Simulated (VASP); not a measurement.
## EuS: single point with PBE

**Measured values to compare with.**

“Crystal-field mediated electronic transitions of EuS up to 35 GPa”, 2022, pmc:8786971 reports, for a powder of EuS at 300 K: band gap 1.72 eV (optical).

Crystal: EuS.

```
CELL_PARAMETERS angstrom
0.00000 2.97850 2.97850
2.97850 0.00000 2.97850
2.97850 2.97850 0.00000
ATOMIC_POSITIONS crystal
Eu 0.00000 0.00000 0.00000
S 0.50000 0.50000 0.50000
```

| Property | Result |
| --- | --- |
| Program | VASP 6.6.1 |
| Task | single point |
| Functional | PBE |
| Potentials or basis | VASP PAW PBE potentials, release 64 (Eu, S) |
| Cutoff | 520 eV |
| k mesh | 8 × 8 × 8 |
| Occupations | fermi-dirac, width 0.05 eV |
| Spin | collinear spin, ferromagnetic start |
| Starting moments | [7.0, 0.0] μB |
| Further INCAR settings | ALGO = Normal; EDIFF = 1e-07; NBANDS = 22 |

```
Pressure                                              : -2.8 GPa
Band gap on the k mesh                                : none (metal or under the smearing width)
Net moment                                            : 6.98 μB per cell
Site moments                                          : Eu +6.59; S -0.07 μB
Valence electrons inside the program's atomic spheres : Eu 14.74; S 3.75
```

Levels at points of the mesh, in eV from the Fermi level:
Spin up:
| k point | band 12 | band 13 | band 14 | band 15 | band 16 | band 17 | band 18 | band 19 |
| --- | --- | --- | --- | --- | --- | --- | --- | --- |
| (0.00, 0.00, 0.00) | -0.28 | 0.03 | 0.03 | 0.03 | 0.77 | 1.04 | 1.04 | 1.04 |
| (0.50, 0.00, 0.00) | -0.32 | -0.32 | -0.29 | -0.28 | 2.91 | 3.19 | 3.61 | 3.61 |
| (0.50, 0.50, 0.00) | -0.34 | -0.34 | -0.30 | -0.11 | -0.11 | 3.05 | 3.19 | 4.48 |
Spin down:
```csv
k point,band 5,band 6,band 7,band 8,band 9,band 10,band 11,band 12
"(0.00, 0.00, 0.00)",-13.49,-2.65,-2.65,-2.65,1.40,1.81,1.81,1.81
"(0.50, 0.00, 0.00)",-12.54,-5.16,-3.77,-3.77,2.83,4.00,4.06,4.06
"(0.50, 0.50, 0.00)",-13.16,-3.78,-3.00,-3.00,-0.18,3.90,3.92,4.23
```

It took 53 s on 1 thread of Intel(R) Xeon(R) Platinum 8559C (Emerald Rapids) (shared host), peak memory 0.24 GiB.

Measured gap of EuS: 1.72 eV (optical; 300 K; powder; “Crystal-field mediated electronic transitions of EuS up to 35 GPa”, 2022, pmc:8786971). This calculation gives 0.00 eV (-1.72 eV). So large a miss can be the level of theory's own, or it may mean another phase, state or a wrong row. Spin-orbit coupling on Eu is left out. The value is that of PBE on a finite k mesh, which can miss the band edges, without temperature or zero-point motion. Semilocal functionals fall short of measured gaps as a rule. The run's magnetic order (collinear spin, ferromagnetic start) needn't be the measured crystal's.

Caveat: spin-orbit coupling is left out, which moves the levels of the heavy elements; a cell with one magnetic atom can't hold antiferromagnetic order, which such compounds often take; without U or exact exchange the f levels are misplaced, which can close gaps and shift moments and volumes. The state reached can hang on the start; a lower one may exist.
